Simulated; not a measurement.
# Ta$_{2}$C: an elastic constant from a strain scan

The calculation used DFT PBEsol, scalar-relativistic, plane waves, PAW. Settings: plane waves to 420 eV, k-mesh 18×18×10 (Γ-centred), Gaussian smearing 0.15 eV. Spin–orbit coupling is left out, which can shift energies with elements as heavy as these. No spin polarisation. Energies are free energies at this smearing, counted from the undisturbed cell; pressure is positive in compression.

Reference structure (relaxed at this level):

```xyz
3
Lattice="3.0953 0.0000 0.0000 -1.5477 2.6806 0.0000 0.0000 0.0000 4.9211" Properties=species:S:1:pos:R:3 pbc="T T T"
Ta    0.0000    1.7871    1.2444
Ta    1.5477    0.8935    3.6767
C     0.0000    0.0000    0.0000
```

The cell is strained by ε times the Voigt pattern (1, 0, 0, 0, 0, 0) (xx, yy, zz, yz, xz, xy; engineering shear) with fractional coordinates fixed. The cell holds 3 atoms in V0 = 40.83 Å³. The stress column is τ = (1/V0) dE/dε, got from the stress tensor σ (compression positive) at each point as −det(1 + εP) σ : P(1 + εP)⁻¹, with P the pattern as a tensor.

| ε | ΔE (meV/atom) | τ (GPa) |
| --- | --- | --- |
| -0.0600 | 89.666 | -38.077 |
| -0.0450 | 48.426 | -26.850 |
| -0.0300 | 20.709 | -16.856 |
| -0.0150 | 4.988 | -7.982 |
| 0.0000 | 0.000 | 0.027 |
| 0.0150 | 4.729 | 7.273 |
| 0.0300 | 18.229 | 13.805 |
| 0.0450 | 39.654 | 19.734 |
| 0.0525 | 53.115 | 22.502 |
| 0.0600 | ? | ? |

Q: Which combination of elastic constants does this scan measure, and how large is it?

A: For small ε, τ = τ0 + Kε with K = pᵀCp, which for this pattern is C11 in the Cartesian frame shown. The parabola through τ at ε = -0.0150, 0 and 0.0150 has slope K = 509 GPa at zero. The energies per cell, E = NΔE, of the same two points give K = 2[E(ε₊)/ε₊ − E(ε₋)/ε₋]/[(ε₊ − ε₋)V0] = 508 GPa, in agreement. These are clamped-ion values.

Q: Predict the withheld row at ε = 0.0600 from the harmonic law, and compare.

A: ΔE = V0(τ0 ε + Kε²/2)/N = 77.895 meV/atom and τ = 30.54 GPa. The calculation gives 68.298 meV/atom and 25.15 GPa: the energy lies 12 % below the harmonic value, as bonds soften when stretched.

Forces appear on the atoms along this scan, and letting them relax would lower the energy and soften the response. In a metal these slopes depend on the k mesh and the smearing.

Timing: 10 of the runs behind this (PBEsol single point; inputs of 3 atoms) needed 1.7 to 26 s of wall time each (median 19 s), on 1 to 2 threads of AMD EPYC 9R45 (Zen 5) or Intel Xeon Platinum 8488C (Sapphire Rapids). Launch command of the longest: `dft run input.yaml --threads 1 --pin off --max-ram 2560MiB --backend cpu --events-out ev --progress --plain --runs-dir out`. The hosts were shared, so the times are rough. The program was a development build.
